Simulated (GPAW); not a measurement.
Co:

```
Co
1.0
     2.47200    0.00000    0.00000
    -1.23600    2.14081    0.00000
     0.00000    0.00000    4.02114
Co
2
Direct
  0.66667 0.33333 0.75000
  0.33333 0.66667 0.25000
```

```yaml
Program: GPAW 26.7.0
Task: relaxation of cell and atoms
Functional: PBEsol
Potentials_or_basis: PAW data sets generated in the run's folder for this functional
Cutoff: 600 eV
Basis: pw
k_mesh: 9 × 9 × 5
Occupations: fermi-dirac, width 0.05 eV
Spin: collinear spin, ferromagnetic start
Starting_moments: "[2.0, 2.0] μB"
```

At the start: pressure -6.4 GPa; volume 10.64 Å³/atom.

**Question.** Where does the relaxation end?

**Answer.** Over 6 steps the energy falls by 3.0 meV/atom and the volume is 10.37 Å³/atom (-2.6 %); space group P6_3/mmc (No. 194, to 0.05 Å); moment 3.05 μB per cell.

The path:
| step | energy change (eV) | largest force (eV/Å) | pressure (GPa) | volume (Å³) |
| --- | --- | --- | --- | --- |
| 1 | 0.0000 | 0.0000 | -6.39 | 21.28 |
| 2 | -0.0046 | 0.0000 | -4.27 | 21.09 |
| 3 | -0.0057 | 0.0000 | 0.20 | 20.71 |
| 4 | -0.0059 | 0.0000 | 0.02 | 20.73 |
| 5 | -0.0060 | 0.0000 | -0.10 | 20.74 |
| 6 | -0.0061 | 0.0000 | -0.08 | 20.73 |

Final structure:
```xyz
2
Lattice="2.4536 0.0000 0.0000 -1.2268 2.1248 0.0000 0.0000 0.0000 3.9771" Properties=species:S:1:pos:R:3 pbc="T T T"
Co    1.2268    0.7083    2.9828
Co    0.0000    1.4166    0.9943
```

Caveat: each step starts from the last one's moments, so a moment once lost doesn't come back; the real-space grid changes only in steps as the cell moves.

The PBEsol cell relaxation behind this (2 atoms in its input) needed 84 s of wall time on one thread of Intel Xeon 6975P-C (Granite Rapids). The host was shared, so the time is rough.
